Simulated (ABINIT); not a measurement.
Input of an ABINIT 10.8.3 (patched build) run:

run.abi

```
pp_dirpath "./"
pseudos "As.GGA_PBE-JTH.xml, Co.GGA_PBE-JTH.xml"

structure "poscar:POSCAR"
natom 3

ecut 26.0
pawecutdg 48.0

kptopt 1
ngkpt 8 8 10
nshiftk 1
shiftk 0.0 0.0 0.0

ixc 11

nband 31
occopt 3
tsmear 0.00183747

nsppol 2
spinat
     0.0000000000     0.0000000000     0.0000000000
     0.0000000000     0.0000000000     2.0000000000
     0.0000000000     0.0000000000     2.0000000000

nstep 100
tolvrs 1.0e-9

iomode 3
prtwf 0
prtden 0
prteig 0
prtebands 0
enunit 1
```

The input POSCAR:

```
Co2As
1.0
    3.9156008045      0.0000000000      0.0000000000
   -1.9578004022      3.3910097678      0.0000000000
    0.0000000000      0.0000000000      2.7604960000
As Co
1 2
Direct
    0.0000000000      0.0000000000      0.5000000000  As
    0.3333333333      0.6666666667      0.5000000000  Co
    0.6666666667      0.3333333333      0.0000000000  Co
```

Potentials or basis: JTH PAW PBE v2.0.

Run with:

```bash
$ abinit run.abi > log 2>&1
```

Q: Estimate the band gap on the k mesh.

A: None (metal or under the smearing width).

Q: Estimate the pressure.

A: -0.3 GPa.

Q: Predict the net moment.

A: 1.58 μB per cell.

Q: Predict the site moments.

A: As -0.03; Co +0.66, +1.04 μB.

Stress tensor (GPa, compression positive):
```
-0.09  0.00  0.00
 0.00 -0.09  0.00
 0.00  0.00 -0.75
```

Timing: the PBE single point behind this (3 atoms in its input) took 5.1 min of wall time on one thread of Arm Neoverse V2. The host was shared with other jobs.
